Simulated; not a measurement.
# Sr3SnO (Pm-3m): notebook

The runs below take Sr3SnO through single point, relaxation of cell and atoms, with PBE, RPBE.

Program: an electronic-structure code. These are calculated values, not measurements. Logs are shortened: lines on timing, memory, paths and dates and some standing lists are left out, and cuts for length are marked.

## Step 1: Starting point

Symmetry: Pm-3m, No. 221, cubic system. The conventional cell has a = 5.120 Å, b = 5.120 Å, c = 5.120 Å, α = 90.00°, β = 90.00°, γ = 90.00°. Around Sn (site symmetry m-3m) lie 12 Sr at 3.62 Å. Sr (site symmetry 4/mmm) is surrounded by 2 O at 2.56 Å. O (site symmetry m-3m) is surrounded by 6 Sr at 2.56 Å.

## Step 2: Single point, PBE

input.yaml reads:

```yaml
crystal:
  lattice:
    - [5.12, 0.0, 0.0]
    - [0.0, 5.12, 0.0]
    - [0.0, 0.0, 5.12]
  atoms:
    - { symbol: Sn, position: [0.0, 0.0, 0.0] }
    - { symbol: Sr, position: [0.5, 0.5, 0.0] }
    - { symbol: Sr, position: [0.5, 0.0, 0.5] }
    - { symbol: Sr, position: [0.0, 0.5, 0.5] }
    - { symbol: O, position: [0.5, 0.5, 0.5] }
hamiltonian:
  xc: pbe
  pseudopotentials: { kind: paw }
kpoints:
  mp_grid: { grid: [5, 5, 5] }
scf:
  occupations: { method: gaussian, width: 0.011 }
output:
  forces: true
  stress: true
  eigenvalues: true
  write_density: true
  write_potential: true
  elf: true
  volumetric_format: npy
```

Potentials or basis: built-in PAW.

On the command line:

```
> dft run input.yaml --threads 2 --pin off --max-ram 5632MiB --backend cpu --events-out ev --progress --plain --runs-dir out
```

The log of the run:

```text
Warning: RAYON_NUM_THREADS=2 ignored (pool sized by the plan → 2); use --threads N
Engine: dft, x86_64-unknown-linux-gnu
Pseudopotentials: kind: paw
Pseudopotential: Sn, paw, valence charge 14, recommended cutoff 420 eV (normal), Sn.paw
Pseudopotential: Sr, paw, valence charge 10, recommended cutoff 420 eV (normal), Sr.paw
Pseudopotential: O, paw, valence charge 6, recommended cutoff 420 eV (normal), O.paw
Functional definition: PBE
  parameter kappa = 0.804
  parameter beta = 0.06672455060314922
  exchange = pbe_x(kappa = kappa, mu = beta*pi^2/3)
  correlation = pbe_c(beta = beta)
Crystal: 5 atoms, lattice volume = 134.218 Å³
Basis set: ecut = 420 eV, 2601 PW (Γ), exchange–correlation on 72×72×72 points (8 copies of the dense FFT grid, shifted against one another)
Bands: 30, of which v1, the nominal top of the filled ones, is band 25 counted from 1 (24 counted from 0)
Symmetry: 48 space group operations
Space group: Pm-3m (ITA 221), of the structure as read, at distance tolerance 5.1e-5 Å
k-points: 10 of 125
Non-local potential: Sn, projectors of the file, l = 0: 2, l = 1: 2, l = 2: 2, l = 3: 2
Non-local potential: Sr, projectors of the file, l = 0: 3, l = 1: 2, l = 2: 2
Non-local potential: O, projectors of the file, l = 0: 2, l = 1: 2, l = 2: 1
PAW form: soft (Blöchl's): semilocal exchange-correlation on the pseudo side does not see the compensation charge
PAW one-centre angular grid: Sn, 590 points (default); XC on 64 Gauss nodes
PAW one-centre angular grid: Sr, 110 points (default); XC on 64 Gauss nodes
PAW one-centre angular grid: O, 110 points (default); XC on 64 Gauss nodes
Initial density: superposition of atomic densities (neutral atoms: chi_scale 0, normalization atom), corrected by the library's trained network
Initial wavefunctions: pseudopotential atomic-orbital guess
Functional: x = pbe(κ = 0.804, μ = 0.2195149727645171), c = pbe(β = 0.06672455060314922)
SCF iter   1: F=—  HF=-17229.354645 eV  |F-HF|=—  |Δ(HF+E_count)|=         —  Δρ=2.74e-3  dr2=2.57e-2  ethr=1.77e-3  ⟨swp⟩=10.2  Hψ=1720  notcnv=0
preconditioner: auto → Resta (q_TF=auto, 2.314 Å⁻¹)  ε∞=2.8  [insulator: Δε(μ)=0.214 eV  Ē_g=15.666 eV  σ=0.011 eV  W_gap=0.66  n_scr=26 (ndim 8)  ℏωp=21.3 eV  f_vac=0.000  D(μ)=2.24/eV (n_scr^D=18)  ε∞_Penn≈2.8]
SCF iter   2: F=—  HF=-17229.349627 eV  |F-HF|=—  |Δ(HF+E_count)|=   5.02e-3  Δρ=1.99e-3  dr2=4.51e-3  ethr=5.14e-5  ⟨swp⟩=3.3  Hψ=713  notcnv=0  defer=9
SCF iter   3: F=—  HF=-17229.348677 eV  |F-HF|=—  |Δ(HF+E_count)|=   9.50e-4  Δρ=4.89e-4  dr2=1.29e-3  ethr=9.02e-6  ⟨swp⟩=2.3  Hψ=521  notcnv=0  defer=9
SCF iter   4: F=—  HF=-17229.348398 eV  |F-HF|=—  |Δ(HF+E_count)|=   2.80e-4  Δρ=2.97e-4  dr2=3.35e-4  ethr=2.57e-6  ⟨swp⟩=2.0  Hψ=330  notcnv=0  defer=9
SCF iter   5: F=—  HF=-17229.348306 eV  |F-HF|=—  |Δ(HF+E_count)|=   9.17e-5  Δρ=7.72e-5  dr2=2.21e-5  ethr=6.70e-7  ⟨swp⟩=2.0  Hψ=362  notcnv=0  defer=9
SCF iter   6: F=—  HF=-17229.347980 eV  |F-HF|=—  |Δ(HF+E_count)|=   3.26e-4  Δρ=2.47e-5  dr2=6.73e-7  ethr=4.41e-8  ⟨swp⟩=2.5  Hψ=586  notcnv=0  defer=9
SCF iter   7: F=-17229.347980 eV  HF=-17229.347980 eV  |F-HF|=1.56e-8  |Δ(HF+E_count)|=   2.29e-7  Δρ=5.02e-6  dr2=2.68e-8  ethr=2.00e-10  ⟨swp⟩=16.7  Hψ=2571  notcnv=0
SCF 1 converged in 7 iterations: F = -17229.347980 eV  dr2 = 2.68e-8
SCF converged after 7 iterations
Free energy (F): -17229.347980 eV
Harris-Foulkes:  -17229.347980 eV  (|F-HF|=1.56e-8)
Internal energy: -17229.347844 eV  (E = F + TS)
E sigma→0 (E₀):  -17229.347912 eV
Entropy (-TS):   -0.000136 eV (-0.027 meV/atom)
Fermi energy:    9.531709 eV
--- Per-component energies (eV) ---
  E_band       = -352.987903
  E_kinetic    = 1101.471140
  E_local      = -3227.356868  (includes V_loc(G=0)·N_el)
  E_nonlocal   = 622.009597
  E_hartree    = 1173.230764
  E_xc         = -978.299498
  E_vxc        = -679.327539  (∫ρ·V_xc dr)
  E_paw        = -12380.210167  (= ΣΔE_a)
  E_vpaw       = -516.254647  (= ΣTr[D̂ρ^β])
  E_aug_tail   = 0.002407  (compensation charges beyond the density's cutoff)
  E_ewald      = -3540.195220
  E_smearing   = -0.000136  (= −TS)
  E_closure    = -0.000000  (closes the sum)
  Σ components = -17229.347980   (vs F -17229.347980, Δ=0.00e0)
--- Forces (eV/Å), atoms counted from 1 ---
  atom   1  Sn    -0.00000000     0.00000000     0.00000000
  atom   2  Sr     0.00000000     0.00000000     0.00000000
  atom   3  Sr    -0.00000000    -0.00000000     0.00000000
  atom   4  Sr     0.00000000     0.00000000     0.00000000
  atom   5  O      0.00000000     0.00000000    -0.00000000
  max |Σ_I F_I| component: 5.27e-29 eV/Å
--- Stress (GPa, compression-positive) ---
        1.450804       0.000000      -0.000000
        0.000000       1.450804       0.000000
        0.000000       0.000000       1.450804
  P = ⅓ Tr σ = 1.4508 GPa (14.508 kbar)
--- Band table (eV; the first three rows and the last of 10) ---
  k-point 0: bands = ["-26.4480", "-26.3207", "-26.3207", "-11.0070", "-11.0070", "-11.0070", "-10.9999", "-10.9999", "-8.9670", "-8.8253", "-8.8253", "-8.8253", "-8.3843", "-8.3843", "-8.3843", "-8.1746", "-8.1746", "-8.1746", "2.2216", "5.9340", "5.9340", "5.9340", "9.2835", "9.2835", "9.5351", "9.5351", "9.5351", "10.0519", "10.0519", "10.0519"]
  k-point 1: bands = ["-26.4372", "-26.3310", "-26.3205", "-11.0087", "-11.0087", "-11.0070", "-11.0010", "-10.9992", "-9.4099", "-8.7898", "-8.7898", "-8.5820", "-8.3970", "-8.3970", "-8.3886", "-8.1979", "-8.1979", "-7.9044", "2.3939", "5.5434", "5.8889", "5.8889", "7.8741", "9.0254", "9.0254", "9.6114", "10.1899", "10.1921", "10.8675", "10.8675"]
  k-point 2: bands = ["-26.4124", "-26.3552", "-26.3203", "-11.0113", "-11.0113", "-11.0070", "-11.0028", "-10.9981", "-9.7229", "-8.7156", "-8.7156", "-8.5464", "-8.4386", "-8.4386", "-8.3956", "-8.2312", "-8.2312", "-7.5068", "2.7279", "4.9815", "5.8208", "5.8208", "6.7133", "8.6526", "8.6526", "10.3733", "10.4950", "11.1616", "12.1455", "12.1455"]
  k-point 9: bands = ["-26.3693", "-26.3571", "-26.3571", "-11.0083", "-11.0080", "-11.0080", "-10.9976", "-10.9976", "-10.5219", "-8.7182", "-8.7081", "-8.7081", "-8.2267", "-8.2267", "-8.1993", "-8.1650", "-8.1650", "-6.8742", "2.8947", "4.6334", "4.6581", "4.6581", "7.9324", "8.2699", "8.2699", "10.6196", "10.6196", "10.7574", "12.1150", "12.1150"]
```

It took 4 s on 2 threads of Intel Xeon at 2.50GHz (Skylake/Cascade Lake), shared host; peak memory 0.42 GiB.

Results:

- Free energy: -17229.3480 eV
- Pressure: 1.5 GPa
- Band gap on the k mesh: none (metal or under the smearing width)

## Step 3: Relaxation of cell and atoms, PBE

Edit input.yaml of step 2 so:

```diff
@@ -17,3 +17,3 @@
 scf:
-  occupations: { method: gaussian, width: 0.011 }
+  occupations: { method: fermi_dirac, width: 0.05 }
 output:
@@ -21,6 +21,5 @@
   stress: true
-  eigenvalues: true
-  write_density: true
-  write_potential: true
-  elf: true
-  volumetric_format: npy
+relax:
+  f_tol: 0.01
+  max_steps: 40
+  cell: { stress_tol: 0.05 }
```

Potentials or basis: built-in PAW.

On the command line:

```
> dft run input.yaml --threads 2 --pin off --max-ram 5632MiB --backend cpu --events-out ev --progress --plain --runs-dir out
```

Run time: 11 s. Hardware: 2 threads of Intel Xeon at 2.50GHz (Skylake/Cascade Lake), shared host; peak memory 0.43 GiB.

The run converged. Its results:

```
Free energy                            : -17229.3681 eV
Relaxed volume                         : 27.68 Å³/atom
Relaxed cell                           : a = 5.173 Å, b = 5.173 Å, c = 5.173 Å, α = 90.00°, β = 90.00°, γ = 90.00°
Space group after relaxing (to 0.05 Å) : Pm-3m (No. 221)
Energy gained by relaxing              : 3.7 meV/atom
Ionic steps                            : 4
Pressure after relaxing                : 0.0 GPa
```

The path:
| step | energy change (eV) | largest force (eV/Å) | volume (Å³) |
| --- | --- | --- | --- |
| 1 | 0.0000 | 0.0000 | 134.22 |
| 2 | -0.0086 | 0.0000 | 140.63 |
| 3 | -0.0153 | 0.0000 | 138.40 |
| 4 | -0.0183 | 0.0000 | 138.40 |

Final structure:
```cif
data_structure
_symmetry_space_group_name_H-M 'P 1'
_symmetry_Int_Tables_number 1
_cell_length_a 5.1726
_cell_length_b 5.1726
_cell_length_c 5.1726
_cell_angle_alpha 90.000
_cell_angle_beta 90.000
_cell_angle_gamma 90.000
_cell_volume 138.40
loop_
_atom_site_label
_atom_site_type_symbol
_atom_site_fract_x
_atom_site_fract_y
_atom_site_fract_z
_atom_site_occupancy
Sn1 Sn 0.00000 0.00000 0.00000 1
Sr1 Sr 0.50000 0.50000 0.00000 1
Sr2 Sr 0.50000 0.00000 0.50000 1
Sr3 Sr 0.00000 0.50000 0.50000 1
O1 O 0.50000 0.50000 0.50000 1
```

Caveat: the plane-wave basis is chosen anew once the cell has moved, so the energies of steps on either side of that aren't comparable.

## Step 4: Relaxation of cell and atoms, RPBE

Edit input.yaml of step 3 so:

```diff
@@ -12,3 +12,3 @@
 hamiltonian:
-  xc: pbe
+  xc: rpbe
   pseudopotentials: { kind: paw }
@@ -21,2 +21,6 @@
   stress: true
+  write_density: true
+  write_potential: true
+  elf: true
+  volumetric_format: npy
 relax:
```

Potentials or basis: built-in PAW.

On the command line:

```
> dft run input.yaml --threads 2 --pin off --max-ram 5632MiB --backend cpu --events-out ev --progress --plain --runs-dir out
```

The log of the run:

```text
Warning: RAYON_NUM_THREADS=2 ignored (pool sized by the plan → 2); use --threads N
Engine: dft, x86_64-unknown-linux-gnu
Pseudopotentials: kind: paw
Pseudopotential: Sn, paw, valence charge 14, recommended cutoff 420 eV (normal), Sn.paw
Pseudopotential: Sr, paw, valence charge 10, recommended cutoff 420 eV (normal), Sr.paw
Pseudopotential: O, paw, valence charge 6, recommended cutoff 420 eV (normal), O.paw
Functional definition: RPBE
  parameter kappa = 0.804
  parameter beta = 0.06672455060314922
  exchange = rpbe_x(kappa = kappa, mu = beta*pi^2/3)
  correlation = pbe_c(beta = beta)
Crystal: 5 atoms, lattice volume = 134.218 Å³
Basis set: ecut = 420 eV, 2601 PW (Γ), exchange–correlation on 72×72×72 points (8 copies of the dense FFT grid, shifted against one another)
Bands: 30, of which v1, the nominal top of the filled ones, is band 25 counted from 1 (24 counted from 0)
Symmetry: 48 space group operations
Space group: Pm-3m (ITA 221), of the structure as read, at distance tolerance 5.1e-5 Å
[... 127 lines left out ...]
  atom   3  Sr    -0.00000000     0.00000000     0.00000000
  atom   4  Sr     0.00000000     0.00000000     0.00000000
  atom   5  O     -0.00000000    -0.00000000     0.00000000
  max |Σ_I F_I| component: 1.09e-29 eV/Å
--- Stress (GPa, compression-positive) ---
        0.002773       0.000000      -0.000000
        0.000000       0.002773      -0.000000
       -0.000000      -0.000000       0.002773
  P = ⅓ Tr σ = 0.0028 GPa (0.028 kbar)
--- Band table (eV; the first three rows and the last of 10) ---
  k-point 0: bands = ["-27.2990", "-27.2069", "-27.2069", "-11.7038", "-11.7038", "-11.7038", "-11.6977", "-11.6977", "-9.5792", "-9.5792", "-9.5792", "-9.4488", "-9.2518", "-9.2518", "-9.2518", "-9.0691", "-9.0691", "-9.0691", "1.7720", "5.3907", "5.3907", "5.3907", "8.7382", "8.7382", "8.8291", "8.8291", "8.8291", "9.5513", "9.5513", "9.5513"]
  k-point 1: bands = ["-27.2912", "-27.2144", "-27.2068", "-11.7049", "-11.7049", "-11.7038", "-11.6985", "-11.6972", "-9.9389", "-9.5511", "-9.5511", "-9.3690", "-9.2614", "-9.2614", "-9.2550", "-9.0877", "-9.0877", "-8.7350", "1.9193", "5.0583", "5.3527", "5.3527", "7.2807", "8.4072", "8.4072", "9.0403", "9.4992", "9.6854", "10.2638", "10.2638"]
  k-point 2: bands = ["-27.2733", "-27.2319", "-27.2067", "-11.7067", "-11.7067", "-11.7038", "-11.6996", "-11.6964", "-10.2130", "-9.4921", "-9.4921", "-9.3703", "-9.2925", "-9.2925", "-9.2600", "-9.1157", "-9.1157", "-8.3684", "2.1999", "4.5821", "5.2944", "5.2944", "6.1908", "8.0647", "8.0647", "9.7402", "9.9864", "10.3876", "11.4465", "11.4465"]
  k-point 9: bands = ["-27.2423", "-27.2334", "-27.2334", "-11.7047", "-11.7045", "-11.7045", "-11.6961", "-11.6961", "-10.9208", "-9.5101", "-9.5026", "-9.5026", "-9.1212", "-9.1212", "-9.1060", "-9.0571", "-9.0571", "-7.7940", "2.3866", "4.2727", "4.2954", "4.2954", "7.3249", "7.6121", "7.6121", "9.9448", "9.9448", "10.0665", "11.4656", "11.4656"]
--- Relaxed structure (5 steps of the walk, 5 accepted, 2 SCFs on fresh bases) ---
  F+E_penalty+E_count = -17259.82136926 eV   max|allowed force component| = 3.609e-30 eV/Å   (the final SCF, on the basis selected at the relaxed cell)
  cell:  # Å, volume = 144.0932 Å³
    - [5.2426129911794535, -3.0493890786131233e-34, -2.311115933264683e-33]
    - [-1.1716073828355684e-33, 5.2426129911794535, 2.5679065925163143e-34]
    - [-1.6691392851356043e-33, 2.5679065925163143e-34, 5.2426129911794535]
  atoms:
    - { symbol: Sn, position: [8.726870060505588e-34, 2.2067947279434335e-34, -1.3040150665122962e-34] }
    - { symbol: Sr, position: [0.5, 0.5, 4.714516009697944e-34] }
    - { symbol: Sr, position: [0.5, 7.021619588912477e-35, 0.5] }
    - { symbol: Sr, position: [-1.8858064038788717e-33, 0.5, 0.5] }
    - { symbol: O, position: [0.5, 0.5, 0.5] }
```

rho_z.tsv:

```text
# z_ang	rho[e/angstrom^3]
# format = dft-planar-average/11
# lattice	5.242612991	-0.000000000	-0.000000000
# lattice	-0.000000000	5.242612991	0.000000000
# lattice	-0.000000000	0.000000000	5.242612991
# sites	5
# site	50	0.000000000	0.000000000	-0.000000000
# site	38	2.621306496	2.621306496	0.000000000
# site	38	2.621306496	0.000000000	2.621306496
# site	38	-0.000000000	2.621306496	2.621306496
# site	8	2.621306496	2.621306496	2.621306496
0.000000	7.317677e-1
0.145628	6.904507e-1
0.291256	5.826931e-1
0.436884	4.460067e-1
0.582513	3.173156e-1
0.728141	2.179536e-1
[... 28 lines left out ...]
4.951357	5.826931e-1
5.096985	6.904507e-1
```

v_z.tsv:

```text
# z_ang	v_es[eV]	v_tot[eV]
# format = dft-planar-average/11
# xc	rpbe
# density_cutoff_ev	1680
# datasets	Sn=:simpson_from_first_knot:soft:shift=270296	Sr=:simpson_from_first_knot:soft:shift=354034	O=:simpson_from_first_knot:soft:shift=155083
# lattice	5.242612991	-0.000000000	-0.000000000
# lattice	-0.000000000	5.242612991	0.000000000
# lattice	-0.000000000	0.000000000	5.242612991
# sites	5
# site	50	0.000000000	0.000000000	-0.000000000
# site	38	2.621306496	2.621306496	0.000000000
# site	38	2.621306496	0.000000000	2.621306496
# site	38	-0.000000000	2.621306496	2.621306496
# site	8	2.621306496	2.621306496	2.621306496
0.000000	3.857717e-1	-1.081891e1
0.145628	6.703461e-1	-1.036325e1
0.291256	1.492950e0	-9.089084e0
0.436884	2.750590e0	-7.163613e0
0.582513	4.237642e0	-4.935983e0
0.728141	5.709187e0	-2.723764e0
[... 28 lines left out ...]
4.951357	1.492950e0	-9.089084e0
5.096985	6.703461e-1	-1.036325e1
```

Run time: 24 s. Hardware: 2 threads of Intel Xeon at 2.50GHz (Skylake/Cascade Lake), shared host; peak memory 0.45 GiB.

Results:

| Item | Value |
| --- | --- |
| Free energy | -17259.8214 eV |
| Relaxed volume | 28.82 Å³/atom |
| Relaxed cell | a = 5.243 Å, b = 5.243 Å, c = 5.243 Å, α = 90.00°, β = 90.00°, γ = 90.00° |
| Space group after relaxing (to 0.05 Å) | Pm-3m (No. 221) |
| Energy gained by relaxing | 18.9 meV/atom |
| Ionic steps | 7 |
| Pressure after relaxing | 0.0 GPa |
| Band gap on the k mesh | none (metal or under the smearing width) |

The path:
```csv
step,energy change (eV),largest force (eV/Å),volume (Å³)
1,0.0000,0.0000,134.22
2,-0.0620,0.0000,149.01
3,-0.0868,0.0000,144.34
4,-0.0873,0.0000,143.79
5,-0.0945,0.0000,143.79
6,-0.0944,0.0000,144.09
7,-0.0946,0.0000,144.09
```

Final structure:
```
CELL_PARAMETERS angstrom
5.24261 0.00000 0.00000
0.00000 5.24261 0.00000
0.00000 0.00000 5.24261
ATOMIC_POSITIONS crystal
Sn 0.00000 0.00000 0.00000
Sr 0.50000 0.50000 0.00000
Sr 0.50000 0.00000 0.50000
Sr 0.00000 0.50000 0.50000
O 0.50000 0.50000 0.50000
```

Levels at points of the mesh, in eV from the Fermi level:
| k point | band 21 | band 22 | band 23 | band 24 | band 25 | band 26 | band 27 | band 28 | band 29 | band 30 |
| --- | --- | --- | --- | --- | --- | --- | --- | --- | --- | --- |
| (0.00, 0.00, 0.00) | -3.42 | -3.42 | -0.08 | -0.08 | 0.01 | 0.01 | 0.01 | 0.74 | 0.74 | 0.74 |

Caveat: the plane-wave basis is chosen anew once the cell has moved, so the energies of steps on either side of that aren't comparable; the PAW data sets come from PBE, with cores solved anew for the run's functional, which leaves a small shift of forces and pressure.

## Step 5: Overview

```tsv
task	level	cell	smearing	gap on the mesh (eV)	pressure (GPa)	relaxed volume (Å³/atom)
single point	PBE	as given	gaussian 0.011 eV	none	1.5	-
relaxation of cell and atoms	PBE	relaxed	fermi-dirac 0.05 eV	-	0.0	27.68
relaxation of cell and atoms	RPBE	relaxed	fermi-dirac 0.05 eV	none	0.0	28.82
```

Alike in all rows: potentials or basis built-in PAW; no spin polarisation; k mesh 5 × 5 × 5; cutoff (eV) 420.

Caveats: the plane-wave basis is chosen anew once the cell has moved, so the energies of steps on either side of that aren't comparable (some runs); the PAW data sets come from PBE, with cores solved anew for the run's functional, which leaves a small shift of forces and pressure (some runs).

Total energies depend on the potentials used, so only differences within one code and one set of settings carry meaning.
